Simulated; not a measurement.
# NiO2 (C2/m): single point with PBE

Aim: the single point of NiO2 with PBE.

Everything below comes from runs of the program. Logs are shortened: lines on timing, memory, paths and dates and some standing lists are left out, and cuts for length are marked.

## 1. The structure

It takes space group C2/m (No. 12, monoclinic). Conventional cell: a = 4.875 Å, b = 2.814 Å, c = 4.802 Å, α = 90.00°, β = 109.55°, γ = 90.00°. Ni (site symmetry 2/m) has 6 O at 1.92 to 1.95 Å as nearest neighbours. O (site symmetry m) has 3 Ni at 1.92 to 1.95 Å as nearest neighbours.

## 2. Single point, PBE, collinear spin, ferromagnetic start

Input file input.yaml:

```yaml
crystal:
  lattice:
    - [2.43769956, -1.40704974, 0.0]
    - [2.43769956, 1.40704974, 0.0]
    - [-1.60731971, 0.0, 4.52530918]
  atoms:
    - { symbol: Ni, position: [0.0, 0.0, 0.0], spin: 2.5 }
    - { symbol: O, position: [0.738, 0.738, 0.231] }
    - { symbol: O, position: [0.262, 0.262, 0.769] }
hamiltonian:
  xc: pbe
  pseudopotentials: { kind: paw }
magnetization:
  spin_polarized: true
kpoints:
  mp_grid: { grid: [11, 11, 6] }
scf:
  occupations: { method: fermi_dirac, width: 0.05 }
output:
  forces: true
  stress: true
  eigenvalues: true
  write_density: true
  write_potential: true
  elf: true
  volumetric_format: npy
```

Potentials or basis: built-in PAW.

Command:

```
> dft run input.yaml --threads 2 --pin off --max-ram 5120MiB --backend cpu --events-out ev --progress --plain --runs-dir out
```

Log:

```text
Warning: where an SCF of this run starts from atoms to list the orders of its open shells, Ni (site 0, from 0) starts with 2.00 μB on its 3d shell, in the place of the 2.50 μB that the deck gives it: its open shells can hold no more by Hund's first rule. To start from spheres of the given moment, type scf.initial_density.shell_occupations: []
Warning: RAYON_NUM_THREADS=2 ignored (pool sized by the plan → 2); use --threads N
Engine: dft, aarch64-unknown-linux-gnu
Pseudopotentials: kind: paw
Pseudopotential: Ni, paw, valence charge 18, recommended cutoff 420 eV (normal), Ni.paw
Pseudopotential: O, paw, valence charge 6, recommended cutoff 420 eV (normal), O.paw
Functional definition: PBE
  parameter kappa = 0.804
  parameter beta = 0.06672455060314922
  exchange = pbe_x(kappa = kappa, mu = beta*pi^2/3)
  correlation = pbe_c(beta = beta)
Crystal: 3 atoms, lattice volume = 31.043 Å³
Basis set: ecut = 420 eV, 613 PW (Γ), exchange–correlation on 40×40×72 points (8 copies of the dense FFT grid, shifted against one another)
Bands: 21, of which v1, the nominal top of the filled ones, is band 15 counted from 1 (14 counted from 0)
Symmetry: 4 space group operations
Space group: C2/m (ITA 12), of the structure as read, at distance tolerance 3.1e-5 Å
Magnetic group: BNS 12.58 (UNI 65), of the structure as read, at distance tolerance 3.1e-5 Å
k-points: 204 of 726
Non-local potential: Ni, projectors of the file, l = 0: 3, l = 1: 2, l = 2: 3, l = 3: 1
Non-local potential: O, projectors of the file, l = 0: 2, l = 1: 2, l = 2: 1
PAW form: soft (Blöchl's): semilocal exchange-correlation on the pseudo side does not see the compensation charge
PAW one-centre angular grid: Ni, 590 points (default); XC on 64 Gauss nodes
PAW one-centre angular grid: O, 110 points (default); XC on 64 Gauss nodes
Initial density: superposition of atomic densities (chi_scale 0.1, normalization cell, long waves kept (reshape's long-wave potential 0.20 eV rms))
Starting moments: Σ|m| = 2.5 μB on 1 of 3 sites
Initial wavefunctions: pseudopotential atomic-orbital guess
Functional: x = pbe(κ = 0.804, μ = 0.2195149727645171), c = pbe(β = 0.06672455060314922)
SCF iter   1: F=—  HF=-6971.685554 eV  |F-HF|=—  |Δ(HF+E_count)|=         —  Δρ=2.62e-1 (↑8.50e-2 ↓2.62e-1)  dr2=1.35e1  dr2_m=7.21e0  M=0.001 μB ∫|m|=0.225 μB  β_m=0.30  ethr=3.10e-3  ⟨swp⟩=5.3  Hψ=36341  notcnv=0
Mixer restart at iter 1: flushing history
preconditioner: auto → none  [insulator: Δε(μ)=0.258 eV  Ē_g=15.067 eV  σ=0.050 eV  W_gap=0.75  n_scr=8 (ndim 8)  ℏωp=31.3 eV  f_vac=0.065  D(μ)=0.03/eV (n_scr^D=0)  ε∞_Penn≈5.3]
SCF iter   2: F=—  HF=-6973.519224 eV  |F-HF|=—  |Δ(HF+E_count)|=    1.83e0  Δρ=2.06e-1 (↑2.06e-1 ↓6.98e-2)  dr2=7.45e0  dr2_m=3.79e0  M=0.000 μB ∫|m|=0.155 μB  β_m=0.29  ethr=3.10e-3  ⟨swp⟩=3.3  Hψ=22622  notcnv=0  defer=205
SCF iter   3: F=—  HF=-6971.455671 eV  |F-HF|=—  |Δ(HF+E_count)|=    2.06e0  Δρ=1.22e-1 (↑6.63e-2 ↓1.22e-1)  dr2=1.39e0  dr2_m=2.30e0  M=0.000 μB ∫|m|=0.166 μB  β_m=0.38  ethr=3.10e-3  ⟨swp⟩=3.0  Hψ=22328  notcnv=0  defer=26
SCF iter   4: F=—  HF=-6971.505045 eV  |F-HF|=—  |Δ(HF+E_count)|=   4.94e-2  Δρ=5.44e-2 (↑2.87e-2 ↓5.44e-2)  dr2=2.93e-1  dr2_m=4.58e-1  M=0.000 μB ∫|m|=0.098 μB  β_m=0.41  ethr=3.10e-3  ⟨swp⟩=2.0  Hψ=14066  notcnv=0  defer=177
SCF iter   5: F=—  HF=-6971.539182 eV  |F-HF|=—  |Δ(HF+E_count)|=   3.41e-2  Δρ=1.29e-2 (↑6.96e-3 ↓1.29e-2)  dr2=1.45e-2  dr2_m=2.74e-2  M=0.000 μB ∫|m|=0.048 μB  β_m=0.70  ethr=9.77e-4  ⟨swp⟩=2.3  Hψ=12290  notcnv=0  defer=179
SCF iter   6: F=—  HF=-6971.544112 eV  |F-HF|=—  |Δ(HF+E_count)|=   4.93e-3  Δρ=2.06e-3 (↑1.22e-3 ↓2.06e-3)  dr2=2.93e-4  dr2_m=7.54e-4  M=-0.000 μB ∫|m|=0.017 μB  β_m=0.85  ethr=4.83e-5  ⟨swp⟩=2.3  Hψ=14364  notcnv=0  defer=128
SCF iter   7: F=—  HF=-6971.544356 eV  |F-HF|=—  |Δ(HF+E_count)|=   2.44e-4  Δρ=7.05e-4 (↑1.10e-4 ↓7.05e-4)  dr2=1.46e-4  dr2_m=3.00e-5  M=-0.000 μB ∫|m|=0.005 μB  β_m=0.92  ethr=9.75e-7  ⟨swp⟩=2.2  Hψ=12485  notcnv=0  defer=126
SCF iter   8: F=—  HF=-6971.544352 eV  |F-HF|=—  |Δ(HF+E_count)|=   4.46e-6  Δρ=1.42e-4 (↑1.42e-4 ↓1.20e-4)  dr2=9.61e-6  dr2_m=6.86e-7  M=-0.000 μB ∫|m|=0.001 μB  β_m=0.76  ethr=4.88e-7  ⟨swp⟩=2.1  Hψ=11798  notcnv=0  defer=126
SCF iter   9: F=—  HF=-6971.544358 eV  |F-HF|=—  |Δ(HF+E_count)|=   6.20e-6  Δρ=8.60e-5 (↑8.60e-5 ↓6.83e-5)  dr2=5.13e-6  dr2_m=1.46e-7  M=-0.000 μB ∫|m|=0.000 μB  β_m=0.84  ethr=3.20e-8  ⟨swp⟩=2.0  Hψ=14214  notcnv=0  defer=126
SCF iter  10: F=—  HF=-6971.544358 eV  |F-HF|=—  |Δ(HF+E_count)|=   5.14e-7  Δρ=2.87e-5 (↑2.87e-5 ↓1.43e-5)  dr2=4.32e-7  dr2_m=2.44e-8  M=-0.000 μB ∫|m|=0.000 μB  β_m=0.89  ethr=1.71e-8  ⟨swp⟩=2.2  Hψ=10217  notcnv=0  defer=126
SCF iter  11: F=—  HF=-6971.544358 eV  |F-HF|=—  |Δ(HF+E_count)|=   4.48e-9  Δρ=3.17e-6 (↑2.66e-6 ↓3.17e-6)  dr2=1.03e-8  dr2_m=1.74e-10  M=-0.000 μB ∫|m|=0.000 μB  β_m=0.77  ethr=1.44e-9  ⟨swp⟩=2.3  Hψ=11294  notcnv=0  defer=126
SCF iter  12: F=-6971.544358 eV  HF=-6971.544358 eV  |F-HF|=6.37e-12  |Δ(HF+E_count)|=   1.23e-9  Δρ=3.78e-7 (↑3.78e-7 ↓3.22e-7)  dr2=2.57e-11  dr2_m=1.83e-11  M=-0.000 μB ∫|m|=0.000 μB  ethr=3.43e-11  ⟨swp⟩=7.0  Hψ=49084  notcnv=0
SCF 1 converged in 12 iterations: F = -6971.544358 eV  dr2 = 2.57e-11
WARN: the starting moments were not kept: the SCF closed with an absolute magnetisation of 4.2e-6 μB, where they sum to 2.5 μB in size (1 site). That is at most 0.1 of that sum. Measured as dr2_m measures the in/out step, that magnetisation stands 1.0e-11 eV from none, at or under the dr2_threshold of 1.0e-7 eV: it is no larger than a step whose dr2_m would equal this threshold. The system may hold no moment; this SCF shows only that its start led to no more than that. To try another start: raise the starting moments (crystal.atoms[].spin, magnetization.per_species, magnetization.initial_magnetization, or on a non-collinear deck that types none of these the spinor_matrix: blocks that start its atoms; where the total moment is fixed, keep their sum and leave initial_magnetization as it is; typed ones take the place of any that the run laid by itself, positive ones on a crystal's lanthanoids without a Hubbard term where scf.initial_density.shell_occupations: [] is typed) or, if the notice of its spin-set hold's release reads "site moments contracting" or "site moments show no strong build", lengthen the hold (scf.mixing.spin_hold: { on: { confirm: 4 } }). Each may lead to a state that holds a moment. A second SCF, from the converged charge density, with the starting moments and any scf.initial_density.shell_occupations laid on it anew, would have followed, and was not run: the deck does not ask for one (magnetization.retry_lost_moments is false, the default). To let it run, set magnetization.retry_lost_moments: true and run the deck again, where that key's refused combinations let it; where memory then withholds it, that run's warning says so.
SCF converged after 12 iterations
Magnetization: -0.0000 μB (15.0000 up, 15.0000 down)
Absolute magnetization: 0.0000 μB (∫|ρ↑−ρ↓|, with the PAW one-centre terms)
Spin contamination: 0.0000 ħ² per cell (⟨S²⟩ above its minimum at these occupations)
Per-site moments (μB) at R_I (Å): [(1.226987040800234e-6, 0.7929387986769008), (-8.705149742571755e-7, 0.7929387986769009), (-8.705149742437135e-7, 0.7929387986769008)]
Free energy (F): -6971.544358 eV
Harris-Foulkes:  -6971.544358 eV  (|F-HF|=6.37e-12)
Internal energy: -6971.544345 eV  (E = F + TS)
E sigma→0 (E₀):  -6971.544352 eV
Entropy (-TS):   -0.000014 eV (-0.005 meV/atom)
Fermi energy:    7.772480 eV
--- Per-component energies (eV) ---
  E_band       = -492.745518
  E_kinetic    = 619.517145
  E_local      = -5703.988418  (includes V_loc(G=0)·N_el)
  E_nonlocal   = 723.049900
  E_hartree    = 2370.072959
  E_xc         = -229.751803
  E_vxc        = -294.140752  (∫ρ·V_xc dr)
  E_paw        = -1934.880662  (= ΣΔE_a)
  E_vpaw       = -577.334543  (= ΣTr[D̂ρ^β])
  E_aug_tail   = 0.005043  (compensation charges beyond the density's cutoff)
  E_ewald      = -2815.568509
  E_smearing   = -0.000014  (= −TS)
  E_closure    = -0.000000  (closes the sum)
  Σ components = -6971.544358   (vs F -6971.544358, Δ=0.00e0)
--- Forces (eV/Å), atoms counted from 1 ---
  atom   1  Ni     0.00000000     0.00000000    -0.00000000
  atom   2  O      0.21700357    -0.00000000    -1.75272895
  atom   3  O     -0.21700357     0.00000000     1.75272895
  max |Σ_I F_I| component: 2.22e-16 eV/Å
--- Stress (GPa, compression-positive) ---
       -8.232212      -0.000000       2.274277
       -0.000000      -6.902549       0.000000
        2.274277       0.000000     -14.848074
  P = ⅓ Tr σ = -9.9943 GPa (-99.943 kbar)
--- Band table (eV; the first three rows and the last of 408) ---
  k-point 0 ↑: bands = ["-96.6409", "-57.0330", "-57.0012", "-56.9016", "-11.6176", "-9.6472", "1.6890", "2.6787", "2.7582", "5.4335", "5.4753", "6.5506", "6.6186", "6.7399", "6.9510", "9.2208", "9.3378", "14.6933", "18.3252", "22.8815", "26.8589"]
  k-point 1 ↑: bands = ["-96.6409", "-57.0330", "-57.0012", "-56.9016", "-11.5675", "-9.7269", "1.8894", "2.6863", "2.7640", "5.4342", "5.4761", "6.3481", "6.5229", "6.5984", "7.0294", "9.2331", "9.3558", "15.0346", "18.2499", "22.8894", "26.9634"]
  k-point 2 ↑: bands = ["-96.6409", "-57.0330", "-57.0012", "-56.9016", "-11.4536", "-9.8987", "2.3707", "2.7018", "2.7760", "5.4358", "5.4778", "5.6443", "6.4681", "6.5564", "7.0503", "9.2570", "9.3909", "15.8300", "17.9452", "22.9699", "27.1901"]
  k-point 203 ↓: bands = ["-96.6369", "-57.0460", "-57.0438", "-56.8952", "-9.9256", "-9.7992", "1.6515", "2.6911", "3.4195", "3.4983", "4.8269", "5.2471", "5.9514", "6.0916", "6.6335", "8.6579", "9.0689", "19.9164", "20.2489", "22.2778", "23.8492"]
```

Wall time 13 s (2 threads of Arm Neoverse V2, shared host); peak memory 0.47 GiB.

Results:

* Free energy: -6971.5444 eV
* Pressure: -10.0 GPa
* Largest force: 1.766 eV/Å
* Band gap on the k mesh: 0.75 eV, indirect (least direct gap 0.89 eV)
* Net moment: 0.00 μB per cell
* Absolute moment: 0.00 μB per cell

Forces on the atoms (eV/Å):
```
Ni   0.000  0.000  0.000
O    0.217  0.000 -1.753
O   -0.217  0.000  1.753
```

Levels at points of the mesh, in eV from the valence-band top:
Spin up:
```tsv
k point	band 13	band 14	band 15	band 16	band 17	band 18
(0.00, 0.00, 0.00)	-0.73	-0.61	-0.40	1.87	1.99	7.34
(0.00, 0.00, -0.50)	-0.91	-0.81	-0.30	1.92	2.06	9.05
```
Spin down:
```tsv
k point	band 13	band 14	band 15	band 16	band 17	band 18
(0.00, 0.00, 0.00)	-0.73	-0.61	-0.40	1.87	1.99	7.34
(0.00, 0.00, -0.50)	-0.91	-0.81	-0.30	1.92	2.06	9.05
```

Caveat: the starting moments collapsed, and a magnetic state may lie lower; odd divisions of the mesh miss points on the zone boundary, where band edges often lie, so the gap on the mesh can be too wide; the pressure holds a Pulay correction of +0.9 GPa for the finite cutoff; forces of over 1 eV/Å show positions far from the minimum, so gaps and moduli don't describe the material at rest; the starting moments weren't kept.
